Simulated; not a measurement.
# GdTl: pressure against volume

The task here is to estimate one member of a computed series from the others.

Program: an electronic-structure code. Level of theory: DFT LDA, scalar-relativistic. These are calculated values, not measurements.

## The starting structure

Symmetry: Pm-3m, No. 221, cubic system. Conventional cell: a = 3.814 Å, b = 3.814 Å, c = 3.814 Å, α = 90.00°, β = 90.00°, γ = 90.00°. Gd (site symmetry m-3m) has 8 Tl at 3.30 Å as nearest neighbours. Tl (site symmetry m-3m) has 8 Gd at 3.30 Å as nearest neighbours.

Coordinates:

```cif
data_structure
_symmetry_space_group_name_H-M 'P 1'
_symmetry_Int_Tables_number 1
_cell_length_a 3.8136
_cell_length_b 3.8136
_cell_length_c 3.8136
_cell_angle_alpha 90.000
_cell_angle_beta 90.000
_cell_angle_gamma 90.000
_cell_volume 55.46
loop_
_atom_site_label
_atom_site_type_symbol
_atom_site_fract_x
_atom_site_fract_y
_atom_site_fract_z
_atom_site_occupancy
Gd1 Gd 0.00000 0.00000 0.00000 1
Tl1 Tl 0.50000 0.50000 0.50000 1
```

The cell is one relaxed in the Materials Project, used as it stands.

Atoms are numbered in the order of the input: Gd1, Tl2.

Set-up of the first run:

input.yaml reads:

```yaml
crystal:
  lattice:
    - [3.7620238717, 0.0, 0.0]
    - [0.0, 3.7620238717, 0.0]
    - [0.0, 0.0, 3.7620238717]
  atoms:
    - { symbol: Gd, position: [0.0, 0.0, 0.0], spin: 7.0 }
    - { symbol: Tl, position: [0.5, 0.5, 0.5] }
magnetization:
  spin_polarized: true
kpoints:
  mp_grid: { grid: [10, 10, 10] }
scf:
  occupations: { method: fermi_dirac, width: 0.05 }
hamiltonian:
  xc: lda
  pseudopotentials: { kind: all_electron, lapw: { basis_error: 0.0005 } }
output:
  forces: true
  stress: true
  eigenvalues: true
```

Run with:

```console
> dft run input.yaml --threads 1 --pin off --max-ram 3072MiB --backend cpu --events-out ev --progress --plain --runs-dir out
```

Steps of the session up to this table: Volume × 0.96, LAPW; Volume × 0.96, PAW; Volume × 0.96, crystal datasets; Volume × 0.98, LAPW; Volume × 0.98, PAW; Volume × 1.02, LAPW; Volume × 1.02, PAW; Volume × 1.04, LAPW; Volume × 1.04, PAW; Volume × 1.04, crystal datasets.

One of the session's tables, all rows but one given; the rest of the session is left out.

It belongs to the step «Fits». 

```
          method  volume (Å³/atom)  pressure (GPa)  moment Gd1 (μB)
            LAPW            26.622           -1.63             7.08
            LAPW            27.176           -2.75             7.08
            LAPW            27.731           -3.73             7.08
            LAPW            28.285           -4.60             7.08
            LAPW            28.840           -5.37             7.07
             PAW            26.622           -1.65             7.02
             PAW            27.176           -2.77             7.02
             PAW            27.731           -3.75             7.02
             PAW            28.285           -4.62             7.02
             PAW            28.840           -5.39             7.02
crystal datasets            26.622           -1.63             7.02
crystal datasets            27.731           -3.74             7.02
crystal datasets            28.840               ?                ?
```

**Question.** Estimate the row for crystal datasets, 28.840.

As computed: pressure (GPa): -5.37; moment Gd1 (μB): 7.01.

To keep in mind: No U acts on the open f shell, so these are results of the method and may differ from the real material's. Other magnetic orders may lie lower; this is the state that the run reached. Warnings in the runs' records: gradients without spin orbit, crystal datasets made.

Cost: 13 timed runs behind this (inputs of 2 atoms) took 15 s to 1.9 min of wall time each (median 44 s), on one thread of Arm Neoverse V1. The hosts were shared, so the times are rough. The program was a development build.
